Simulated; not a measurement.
The system is BrCl.

```
CELL_PARAMETERS angstrom
4.02554 -2.51507 0.00000
4.02554 2.51507 0.00000
0.00000 0.00000 7.82112
ATOMIC_POSITIONS crystal
Br 0.99386 0.00614 0.12652
Br 0.00614 0.99386 0.62652
Cl 0.28251 0.71749 0.87348
Cl 0.71749 0.28251 0.37348
```

The cell comes from a database or a generator and needn't be the stable form of this composition.

| Property | Result |
| --- | --- |
| Program | unnamed code |
| Task | single point |
| Functional | PBE |
| Potentials or basis | built-in PAW |
| Cutoff | 420 eV (not typed: the program's choice for these potentials) |
| k mesh | 6 × 6 × 4 |
| Occupations | fermi-dirac, width 0.05 eV |
| Spin | no spin polarisation |

On this cell: pressure 0.0 GPa; largest force 0.056 eV/Å; band gap on the k mesh 1.80 eV, indirect (least direct gap 1.88 eV).

The same run follows on a disturbed copy (atoms moved at random, drawn with an rms of 0.05 Å):

```
Br Cl
1.0
     4.02554   -2.51507    0.00000
     4.02554    2.51507    0.00000
     0.00000    0.00000    7.82112
Br Cl
2 2
Cartesian
  4.0207 -2.4398 0.9449
  3.9923 2.5003 4.8819
  4.0127 1.1465 6.8355
  4.0763 -1.0698 2.9391
```

Q: What changes?

A: The energy moves by +1.7 meV/atom; pressure 0.1 GPa; largest force 0.190 eV/Å; band gap on the k mesh 1.81 eV, indirect (least direct gap 1.88 eV).

Forces on the atoms (eV/Å):
```
Br   0.033  0.014  0.169
Br   0.085  0.143 -0.093
Cl  -0.057 -0.094  0.036
Cl  -0.060 -0.063 -0.112
```

Stress tensor (GPa, compression positive):
```
 0.00 -0.01  0.00
-0.01  0.18 -0.20
 0.00 -0.20  0.20
```

A k mesh can miss the band edges.

Of two timed runs behind this (PBE single point; inputs of 4 atoms), the shorter took 5.1 s of wall time and the longer 7.2 s, on 2 threads of Arm Neoverse V2. Launch command: `dft run input.yaml --threads 2 --pin off --max-ram 5120MiB --backend cpu --events-out ev --progress --plain --runs-dir out`. The hosts were shared, and the program was a development build.
